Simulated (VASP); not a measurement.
A run of VASP 6.6.1 is set up as follows.

The input INCAR:

```
  PREC = Accurate
  ENCUT = 520
  EDIFF = 1E-6
  ISMEAR = -5
  SIGMA = 0.1
  LREAL = F
  LASPH = T
  NELM = 80
  ALGO = Normal
  ISIF = 2
  LWAVE = F
  LCHARG = T
  GGA = PE
  LELF = T
  LVHAR = T
  NBANDS = 24
```

The input KPOINTS:

```
regular mesh
0
Gamma
  10 10 6
```

File POSCAR:

```
TaN
1.0
    3.0687820000      0.0000000000      0.0000000000
   -1.5343910000      2.6576450000      0.0000000000
    0.0000000000      0.0000000000      4.9704200000
Ta N
2 2
Direct
    0.3333300000      0.6666700000      0.0000000000
    0.6666600000      0.3333300000      0.5000000000
    0.3333300000      0.6666700000      0.3850000000
    0.6666600000      0.3333300000      0.8850000000
```

Potentials or basis: VASP PAW PBE potentials, release 64 (Ta_pv, N).

Command:

```console
$ cat potpaw_PBE.64/Ta_pv/POTCAR potpaw_PBE.64/N/POTCAR > POTCAR
$ mpirun -np 1 vasp_std > vasp.out
```

Problem. Predict the band gap on the k mesh.

Solution. None (metal or under the smearing width).

Problem. Predict the pressure.

Solution. 126.9 GPa.

Forces on the atoms (eV/Å):
```
Ta   0.000 -0.003  2.404
Ta   0.000  0.003  2.404
N    0.000 -0.002 -2.404
N    0.000  0.002 -2.404
```

Caveat: the pressure on the cell as given is tens of GPa; forces of over 1 eV/Å show positions far from the minimum, so gaps and moduli don't describe the material at rest; tetrahedron occupations give inexact forces and stress in metals. Spin-orbit coupling is left out, which matters for the levels of Ta.

Cost: the PBE single point behind this (4 atoms in its input) took 55 s on one MPI rank of AMD EPYC 9R45 (Zen 5). The host was shared, so the time is rough.
